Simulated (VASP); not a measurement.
LiHF2 (strained database structure): one PBE single-point calculation in two programs

```yaml
crystal:
  lattice:
    - [1.44231, 0.84738, 4.36446]
    - [-1.44231, 0.84738, 4.36446]
    - [0.00000, -1.69476, 4.36446]
  atoms:
    - { symbol: Li, position: [0.00000, 0.00000, 0.00000] }
    - { symbol: H, position: [0.50000, 0.50000, 0.50000] }
    - { symbol: F, position: [0.41332, 0.41332, 0.41383] }
    - { symbol: F, position: [0.58668, 0.58668, 0.58617] }
```

Datasets and cutoffs are each program's own. VASP's cell holds 18 valence electrons and the unnamed code's 18. The unnamed code's stress includes a Pulay correction; VASP's doesn't.

Cutoffs: 520 eV in VASP, 420 eV in the unnamed code. k meshes: 10×10×10 and 10×10×10.

```
                                VASP    unnamed
gap between bands v and c    8.50 eV    8.52 eV
         least direct gap    8.69 eV    8.72 eV
                 pressure    5.6 GPa    5.8 GPa
            largest force  0.17 eV/Å  0.11 eV/Å
```

Band v is the last that the valence electrons fill when counted band by band, and c is the next. Levels in eV from the top of v, the unnamed code:

| point | v−1 | v | c | c+1 |
| --- | --- | --- | --- | --- |
| Γ | -0.24 | -0.20 | 8.52 | 13.29 |
| T | -0.04 | 0.00 | 9.49 | 12.65 |
| H_2 | -0.96 | -0.58 | 14.32 | 14.79 |
| H_0 | -0.96 | -0.59 | 14.29 | 14.67 |
| L | -0.68 | -0.56 | 11.95 | 14.21 |
| S_0 | -1.28 | -0.54 | 14.34 | 14.60 |
| S_2 | -1.27 | -0.53 | 14.35 | 14.74 |
| F | -1.10 | -0.20 | 14.06 | 14.45 |

VASP:

| point | v−1 | v | c | c+1 |
| --- | --- | --- | --- | --- |
| Γ | -0.24 | -0.20 | 8.50 | 13.26 |
| T | -0.04 | 0.00 | 9.45 | 12.66 |
| H_2 | -0.96 | -0.59 | 14.29 | 14.77 |
| H_0 | -0.97 | -0.60 | 14.26 | 14.65 |
| L | -0.68 | -0.57 | 11.93 | 14.19 |
| S_0 | -1.29 | -0.54 | 14.31 | 14.58 |
| S_2 | -1.27 | -0.53 | 14.32 | 14.72 |
| F | -1.11 | -0.20 | 14.04 | 14.45 |

Forces (eV/Å), VASP:

```json
{"atom": "Li", "Fx": "0.000", "Fy": "0.000", "Fz": "0.000"}
{"atom": "H", "Fx": "0.000", "Fy": "0.000", "Fz": "0.000"}
{"atom": "F", "Fx": "0.000", "Fy": "-0.003", "Fz": "-0.173"}
{"atom": "F", "Fx": "0.000", "Fy": "0.003", "Fz": "0.173"}
```

unnamed code:

```tsv
atom	Fx	Fy	Fz
Li	0.000	0.000	0.000
H	0.000	0.000	0.000
F	0.000	-0.003	-0.109
F	0.000	0.003	0.109
```

Time and hardware: the PBE single point behind this (4 atoms in its input) took 3.8 min of wall time on one MPI rank of Intel Xeon Platinum 8488C. Command: `mpirun -np 1 vasp_std`. The host was shared with other jobs.
